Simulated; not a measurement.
KBH₄ — K-41 NMR of the central transition

Cell: a COD entry, its atoms then relaxed with PBE in this cell.

Space group P4_2/nmc:1 (No. 137); a = 4.6836, c = 6.5707 Å.

```csv
site,Wyckoff,site symmetry,x,y,z
K,2a,-4m2,0.0000,0.0000,0.0000
B,2b,-4m2,0.0000,0.0000,0.5000
H,8g,.m.,0.5000,0.2857,0.8922
```

One atom of each set is listed.

The numbers come from a DFT calculation (PBE, plane waves and PAW, scalar-relativistic, 420 eV cutoff, Γ-centred 6×6×4 k-points, Fermi–Dirac smearing 0.02 eV).

K-41 has I = 3/2 and Q = 73.40 mb (Pyykkö 2018); at 14.1 T its Larmor frequency is ν₀ = 15.4 MHz. Only the quadrupole interaction is simulated: positions count from each site's isotropic chemical shift, and J coupling is left out, as are shift anisotropy and dipolar coupling, which fast spinning averages.

(1) Give C_Q, η, the quadrupolar product P_Q = |C_Q|(1 + η²/3)^½, the second-order isotropic shift and the breadth of the pattern (fast magic-angle spinning) for each K site.

Results:

(1) 

```csv
site,first shell,C_Q (MHz),η,P_Q (MHz),δ_QIS (ppm),breadth (kHz)
K,12 H at 2.77–2.79 Å,-0.275,0.00,0.275,-7.98,0.263
```

δ_QIS = −(ν_Q²/30ν₀²)[I(I+1) − 3/4](1 + η²/3) × 10⁶ ppm with ν_Q = 3|C_Q|/[2I(2I−1)]; it falls as 1/B₀² in ppm, and the breadth as 1/B₀ in kHz.

An axis of threefold or higher order runs through K, so V_zz lies along it and η is zero.

Time and hardware: a run of the calculation behind this (12 atoms in its input) took 20 s on one thread of Arm Neoverse V1. Launch command: `dft run input.yaml --threads 1 --pin off --max-ram 2560MiB --backend cpu --events-out ev --progress --plain --runs-dir out`. The host was shared with other jobs. The program was a development build.
